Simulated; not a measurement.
# MgSe: the effect of functional

The system is MgSe.

```xyz
2
Lattice="0.0000 2.9490 2.9490 2.9490 0.0000 2.9490 2.9490 2.9490 0.0000" Properties=species:S:1:pos:R:3 pbc="T T T"
Se    4.4235    4.4235    4.4235
Mg    0.0000    0.0000    0.0000
```

The cell comes from a database or a generator and needn't be the stable form of this composition.

The cell isn't the ideal one: volume scaled by 0.98.

Alike in all runs:

| Property | Result |
| --- | --- |
| Program | unnamed code |
| Task | single point |
| Potentials or basis | all-electron LAPW, scalar-relativistic |
| Cutoff | 230 eV (chosen from the basis error) |
| Basis error allowed | 0.001 eV/atom |
| k mesh | 8 × 8 × 8 |
| Occupations | fermi-dirac, width 0.05 eV |
| Spin | no spin polarisation |

```tsv
functional	gap on the mesh (eV)	pressure (GPa)
LDA	2.49	-0.6
PBEsol	?	?
r2SCAN	3.45	1.3
```

What does the run with functional PBEsol give?

gap on the mesh 2.60 eV; pressure 1.0 GPa.

A k mesh can miss the band edges.

Runs at the PBE level aren't shown here.

Wall-clock times with 2 atoms in the input: LDA single point, 8.6 s; PBEsol single point, 13 s; r2SCAN single point, 14 s. They ran on one thread of Intel Xeon at 2.7 GHz. The times give a sense of scale, and aren't a controlled comparison. The hosts were shared with other jobs. The program was a development build.
